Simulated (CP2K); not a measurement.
The system is BW.

```xyz
4
Lattice="4.5262 0.0000 0.0000 -3.4218 2.9627 0.0000 0.0000 0.0000 3.0951" Properties=species:S:1:pos:R:3 pbc="T T T"
W    -2.2724    2.5342    0.7738
W     3.3768    0.4284    2.3213
B     0.0672    1.6621    0.7738
B     1.0372    1.3005    2.3213
```

The cell comes from a database or a generator and needn't be the stable form of this composition.

Program: CP2K 2026.2. Alike in all runs: potentials or basis POTENTIAL_UZH W GTH-PBE-q14, B GTH-PBE-q3; TZVP-MOLOPT-PBE-GTH basis; no spin polarisation; cell as given; k mesh 9 × 9 × 9; smearing fermi-dirac 0.05 eV.

Problem. Order these runs on this cell by their pressure, lowest first.
A. level BLYP
B. level LDA; points a segment of the path (NPOINTS) 6; bands added on the path 6
C. level PW91
D. level PBEsol; points a segment of the path (NPOINTS) 6; bands added on the path 6

Solution. B (-6.7 GPa), D (-4.4 GPa), C (2.3 GPa), A (12.4 GPa).

Caveats: the potentials were made for another functional, which shifts forces and pressure; the basis of atomic orbitals isn't converged, which shifts pressures, moduli and gaps.

Runs at the PBE level aren't shown here.

Wall times with 4 atoms in the input: LDA band structure, 2.9 min; PBEsol band structure, 3 min; PW91 single point, 3.2 min; BLYP single point, 3.8 min. They ran on one thread of Arm Neoverse V1. The times give a sense of scale, and aren't a controlled comparison. The hosts were shared with other jobs.
